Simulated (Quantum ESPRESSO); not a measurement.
Runs of Quantum ESPRESSO 7.5 on ScF3. The structure is cubic, space group Pm-3m (No. 221). Conventional cell: a = 4.012 Å, b = 4.012 Å, c = 4.012 Å, α = 90.00°, β = 90.00°, γ = 90.00°. Around Sc (site symmetry m-3m) lie 6 F at 2.01 Å. F (site symmetry 4/mmm) has 2 Sc at 2.01 Å as nearest neighbours. 

```csv
task,level,potentials or basis,U,k mesh,cutoff (eV),start of the occupations,hubbard projectors,form of the LDA correlation,mixing beta,q mesh,gap on the mesh (eV),pressure (GPa)
Hubbard U by linear response,LDA+U,GBRV 1.5 LDA,Sc d U = 8.0 eV,4 × 4 × 4,612,default,ortho-atomic,PZ81,0.3,2 × 2 × 2,7.24,(b)
band structure,LDA,PseudoDojo 0.4.1 SR LDA standard,-,7 × 7 × 7,1143,-,-,PW92,0.5,-,6.27,(c)
single point,PBEsol,GBRV 1.5 PBEsol,-,7 × 7 × 7,612,-,-,-,0.5,-,6.32,(a)
dielectric tensor,LDA,GBRV 1.5 LDA,-,"6 × 6 × 6, shifted",612,-,-,PZ81,0.5,-,-,-3.0
Hubbard U by linear response,PBEsol+U,PseudoDojo 0.4.1 SR PBEsol standard,Sc d U = 0.0001 eV,4 × 4 × 4,1143,default,ortho-atomic,-,0.3,2 × 2 × 2,6.31,0.3
```

Alike in all rows: no spin polarisation; cell as given; smearing fermi-dirac 0.05 eV.

Fill in the values left out.

(a) 0.5; (b) 4.0; (c) -3.2.

Caveats: an odd mesh through Γ misses points on the zone boundary, where band edges often lie (some runs).

Not every run made on this cell is shown here.

Cost: 5 timed runs behind this (inputs of 4 atoms) needed 13 s to 5.9 min of wall time each (median 2 min), on 1 to 4 threads or MPI ranks of various Arm Neoverse and Intel Xeon processors. Among them: PBEsol single point, 13 s on 2 MPI ranks; LDA band structure, 1.9 min on one thread. Each time covers all that its run computed. The hosts were shared with other jobs.
